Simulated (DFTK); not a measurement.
Here is a DFTK 0.8.2 calculation.

The input run.jl:

```julia
using DFTK
using PseudoPotentialData
using Unitful, UnitfulAtomic
using LinearAlgebra, Printf
include("save.jl")
disable_threading()

# lattice vectors are the columns
lattice = austrip(1u"Å") * [  2.9351665953  -1.4675832977            0.0;
                      0.0   2.5419288359            0.0;
                      0.0            0.0     4.69690505]
symbols   = [:Au, :Ag]
positions = [[0.661028, 0.317697, -0.002706],
             [0.020306, 0.015763, 0.503537]]
pseudopotentials = PseudoFamily("dojo.nc.sr.pbesol.v0_4_1.standard.upf")
elements = Dict(s => ElementPsp(s, pseudopotentials) for s in unique(symbols))
atoms    = [elements[s] for s in symbols]

build_model(lattice, positions; symmetries=true) =
    model_DFT(lattice, atoms, positions;
              functionals=PBEsol(),
              temperature=austrip(0.05u"eV"),
              smearing=Smearing.FermiDirac(),
              symmetries)
Ecut  = 41.0  # hartree
kgrid = [10, 10, 6]
tol   = 1e-6
to_GPa = ustrip(uconvert(u"GPa", 1u"hartree/bohr^3"))

model = build_model(lattice, positions)
basis = PlaneWaveBasis(model; Ecut, kgrid)
display(basis)
scfres = self_consistent_field(basis;
                               tol,
                               nbandsalg=AdaptiveBands(model; n_bands_converge=24))
display(scfres.energies)
@printf "Fermi level: %.6f eV\n" ustrip(auconvert(u"eV", something(scfres.εF, NaN)))
forces = compute_forces_cart(scfres)
println("Forces (eV/Å)")
for (s, f) in zip(symbols, forces)
    @printf "%-3s %12.6f %12.6f %12.6f\n" s ustrip.(auconvert.(u"eV/Å", f))...
end
stress = compute_stresses_cart(scfres)
println("Stress (GPa)")
display(round.(stress * to_GPa; digits=4))
println("Levels at the first k-point (eV): ", round.(ustrip.(auconvert.(u"eV", scfres.eigenvalues[1][1:scfres.n_bands_converge])); digits=4))
save_scf!(scfres; forces, stress)
```

Potentials or basis: dojo.nc.sr.pbesol.v0_4_1.standard.upf (PBEsol).

The run is started by

```console
$ julia --threads=1 run.jl  # save.jl only writes the numbers to a file and isn't shown; printed stress counts tension as positive; times include loading and compiling
```

Estimate the pressure.

-5.0 GPa.

Predict the band gap on the k mesh.

none (metal or under the smearing width).

Estimate the largest force.

0.202 eV/Å.

Forces on the atoms (eV/Å):
```
Au   0.037  0.063  0.188
Ag  -0.037 -0.063 -0.188
```

Spin-orbit coupling is left out, which matters for the levels of Au.

The PBEsol single point behind this (2 atoms in its input) took 28 min (wall time) on one thread of Intel Xeon Platinum 8488C (Sapphire Rapids). The host was shared, so the time is rough.
